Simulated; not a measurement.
Crystal: CaMn2As2.

```
As Mn Ca
1.0
     4.00034    0.00000    0.00000
    -2.00017    3.46439    0.00000
     0.00000    0.00000    6.99554
As Mn Ca
2 2 1
Cartesian
  0.0000 2.3096 1.8951
  2.0002 1.1548 5.1004
  2.0002 1.1548 2.6872
  0.0000 2.3096 4.3083
  0.0000 0.0000 0.0000
```

The cell is a database's computed one.

Base run:

| Quantity | Value |
| --- | --- |
| Program | unnamed code |
| Functional | r2SCAN |
| Potentials or basis | built-in PAW |
| Cutoff | 500 eV |
| Density cutoff | 2000 eV |
| k mesh | 6 × 6 × 3 |
| Occupations | fermi-dirac, width 0.05 eV |
| Spin | non-collinear spin, ferromagnetic start, spin-orbit coupling |
| Starting moments | [[0.0, 0.0, 0.0], [0.0, 0.0, 0.0], [2.309, 2.309, 2.309], [2.309, 2.309, 2.309], [0.0, 0.0, 0.0]] μB |

Its results: band gap on the k mesh none (metal or under the smearing width); pressure 10.5 GPa; net moment 8.48 μB per cell; largest force 1.545 eV/Å.

**Question.** The run is repeated on the same cell with these changes: functional from r2SCAN to LDA; cutoff from 500 eV to 420 eV; density cutoff from 2000 eV to 1680 eV; moments at the start from [0.0, 0.0, 0.0, 0.0, 0.0, 0.0, 2.31, 2.3 to [0.0, 0.0, 0.0, 0.0, 0.0, 0.0, 0.0, 0.0,. What comes out?

**Answer.** Band gap on the k mesh none (metal or under the smearing width); pressure -8.7 GPa; net moment 4.78 μB per cell; largest force 0.587 eV/Å.

Caveats: only a ferromagnetic start was run, and an antiferromagnetic order may lie lower in energy; the PAW data sets come from PBE, with cores solved anew for the run's functional, which leaves a small shift of forces and pressure; the magnetic or orbital state may not be the lowest (some runs); forces of over 1 eV/Å show positions far from the minimum, so gaps and moduli don't describe the material at rest (some runs).

Not every run made on this cell is shown here.

Wall-clock times with 5 atoms in the input: LDA band structure with spin-orbit coupling, 65 s on 2 threads of AMD EPYC 9R45 (Zen 5); r2SCAN band structure with spin-orbit coupling, 5 min on 2 threads of AMD EPYC 9R14 (Zen 4). Launch command: `dft run input.yaml --threads 2 --pin off --max-ram 5632MiB --backend cpu --events-out ev --progress --plain --runs-dir out`. Each time covers all that its run computed. The hosts were shared with other jobs. The program was a development build.
